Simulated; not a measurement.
**ScBRh$_{3}$: do energies and stresses tell the same story?**

These are results of DFT PBE, scalar-relativistic, plane waves, PAW, not measurements.

Settings: cutoff 420 eV, Γ-centred mesh 10×10×10 on the computed 5-atom cell, Gaussian smearing of 0.10 eV; no spin polarisation.

Relaxed cell: Pm-3m, a = 4.118 Å, b = 4.118 Å, c = 4.118 Å, α = 90.00°, β = 90.00°, γ = 90.00°, 5 atoms in the primitive cell. Whether it is the stable form of this composition wasn't checked.

Energies at zero smearing and pressures from the stress tensor, at volumes with shape and atoms relaxed:
| V (Å³/atom) | E − E(first) (meV/atom) | P (GPa) |
| --- | --- | --- |
| 12.288 | 0.00 | 33.72 |
| 12.707 | -73.76 | 23.06 |
| 13.126 | -121.88 | 14.06 |
| 13.545 | -148.32 | 6.44 |
| 13.963 | -156.43 | 0.01 |
| 14.382 | -149.02 | -5.44 |
| 14.801 | -128.51 | -10.04 |
| 15.360 | -84.23 | -15.08 |

Problem. Check P = −dE/dV between neighbouring volumes, and get the bulk modulus from the pressures alone.

Solution. With 1 eV/Å³ = 160.2 GPa:
```
middle V (Å³/atom)  −ΔE/ΔV (GPa) mean P (GPa)
            12.497        28.212        28.392
            12.916        18.405        18.558
            13.335        10.109        10.250
            13.754         3.103         3.224
            14.173        -2.832        -2.717
            14.592        -7.846        -7.741
            15.080       -12.701       -12.561
```

The two differ by 0.18 GPa at most. The mean of two end pressures misses the average over a step by about ΔV² P″/12, up to 0.15 GPa here; with that taken off 0.04 GPa remains. The stress is the derivative of the free energy, not of the energy at zero smearing, and with free energies 0.01 GPa remains. Around V = 13.963 Å³/atom, the two neighbours give B = −V ΔP/ΔV = 13.963 × 11.88 / 0.838 = 198.1 GPa, against B0 = 197.2 GPa from the Birch–Murnaghan fit of the energies.

Wall-clock times with 5 atoms in the input, where recorded: PBE single point (8 runs), 10 to 75 s each; PBE cell relaxation, 39 s. They ran on one thread of AMD EPYC 7R43 (Zen 3) or Arm Neoverse N1. Launch command: `dft run input.yaml --threads 1 --pin off --max-ram 2560MiB --backend cpu --events-out ev --progress --plain --runs-dir out`. The times give a sense of scale, and aren't a controlled comparison. The hosts were shared with other jobs. The program was a development build.
